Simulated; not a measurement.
## SCF settings study, MnO2

We look at MnO2: the coordinates of a database entry, unrelaxed (space group Pnma), with 12 atoms per cell. Forces or pressure are large there, so the entry is far from the computed equilibrium and may be faulty or of a sample under other conditions. Source: COD entry 1514109; the sample's temperature and pressure aren't taken into account, and it need not be the stable phase.

```
Mn O
1.0
     9.26400    0.00000    0.00000
     0.00000    2.85900    0.00000
     0.00000    0.00000    4.51300
Mn O
4 8
Cartesian
  1.2877 0.7147 0.1309
  7.9763 2.1442 4.3821
  3.3443 2.1442 2.3874
  5.9197 0.7147 2.1256
  7.3278 0.7147 0.9703
  1.9362 2.1442 3.5427
  6.5682 2.1442 3.2268
  2.6958 0.7147 1.2862
  8.7545 0.7147 3.2629
  0.5095 2.1442 1.2501
  5.1415 2.1442 1.0064
  4.1225 0.7147 3.5066
```

Atoms are numbered from 1 in the order listed.

These are results of a development build ahead of 0.2.0, DFT, r2SCAN, PAW, plane waves, scalar-relativistic, not measurements.

```yaml
Plane-wave_cutoff: 500 eV
k-point_mesh: 2×6×4 (Γ-centred)
Occupations: Fermi–Dirac smearing, 0.03 eV
Valence_electrons: 108
Spin: collinear, starting moments Mn1 4.50, Mn2 4.50, Mn3 4.50, Mn4 4.50 μB
```

The total moment includes the space between the atomic spheres.

The starting density is a sum of atomic densities. β is the mixing step of the charge; the magnetisation has a step of its own, which the program sets unless it is named.

A semilocal functional without U tends to delocalise d and f electrons, and can give a metal where the real compound is an insulator. Gaps of semilocal functionals run low against measured ones. Only one magnetic start was run, with no search, so the state need not be the lowest.

Command:
```sh
dft run input.yaml --threads 2 --pin off --max-ram 5120MiB --backend cpu --events-out ev --progress --plain --runs-dir out
```

Machine: 2 threads of Arm Neoverse V2 (shared host).

One run per row. The search for lower states is off throughout, and rows that name a mixer don't switch to direct minimisation unless they say so. “A, then B” is a new run with the settings A changed by B. Counts include iterations that the program adds to test a close or to solve more bands, and some failed runs stop two short of their limit.

```tsv
settings	iteration limit	outcome	wall time (s)	result against the default run
default SCF settings	default	converged in 16 iterations	63	reference
misspelt key scf.mixing.betta	default	input refused	0.02	YAML parse error: error: line 31 column 13: unknown field `betta`, expected one of algorithm, preconditioner, beta, beta_mag, beta_mag_transverse, tau, ndim, q_tf, eps_inf, rho_ref, vacuum_switching, restart, globalisation, [...]
density-residual threshold 1e-3 eV	default	converged in 11 iterations	41	the same free energy, the program's other tests kept it going past the loose threshold, forces change by up to 0.001 eV/Å
Fermi–Dirac smearing, width 0.15 eV	100	converged in 16 iterations	56	free energy shifted by -0.3 meV/atom, zero-width estimate shifted by +0.6 meV/atom, forces change by up to 0.006 eV/Å, pressure -13.5 GPa against -13.6
Anderson, β 1.0, history 2, no preconditioner	100	cut off at the time limit after 50 iterations	710	diverges
linear mixing, β 0.7, no preconditioner	100	cut off at the time limit after 40 iterations	710	cycles
fixed occupations	100	input refused	0.1	inconsistent input (scf.occupations.method, magnetization): a σ = 0 step fill (method: fixed, or a smearing width below the step floor) with no hard lock on the total moment puts the same N_el/2 bands in each spin channel, [...]
fixed occupations, then Fermi–Dirac smearing of 0.1 eV	100	converged in 16 iterations	53	free energy unchanged, zero-width estimate shifted by +0.1 meV/atom, forces change by up to 0.001 eV/Å
Fermi–Dirac width 0.01 eV, no switch to direct minimisation	100	converged in 16 iterations	51	free energy unchanged, zero-width estimate unchanged
Broyden, β 0.3, history 16, no preconditioner	100	converged in 18 iterations	63	the same free energy
cold smearing, width 2.0 eV	100	converged in 19 iterations	57	free energy shifted by +251 meV/atom, zero-width estimate shifted by +105 meV/atom, so these numbers say nothing of the material, forces change by up to 0.332 eV/Å, pressure -16.3 GPa against -13.6, moments Mn1 2.59, Mn2 2.59, Mn3 2.59, Mn4 2.59, O5 -0.21, O6 -0.21, O7 -0.21, O8 -0.21, O9 -0.41, O10 -0.41, O11 -0.41, O12 -0.41 μB against Mn1 2.56, Mn2 2.56, Mn3 2.56, Mn4 2.56
```

With the default settings (Broyden mixing, preconditioner Resta) the run converges, ferromagnetic, site moments Mn1 2.56, Mn2 2.56, Mn3 2.56, Mn4 2.56 μB, total 12.00 μB per cell, a gap of 1.07 eV on the k-mesh. At the default threshold and band count the same state takes 16 iterations at best (“default SCF settings”) and 18 at worst (“Broyden, β 0.3, history 16, no preconditioner”). 4 of 11 runs gave no result.
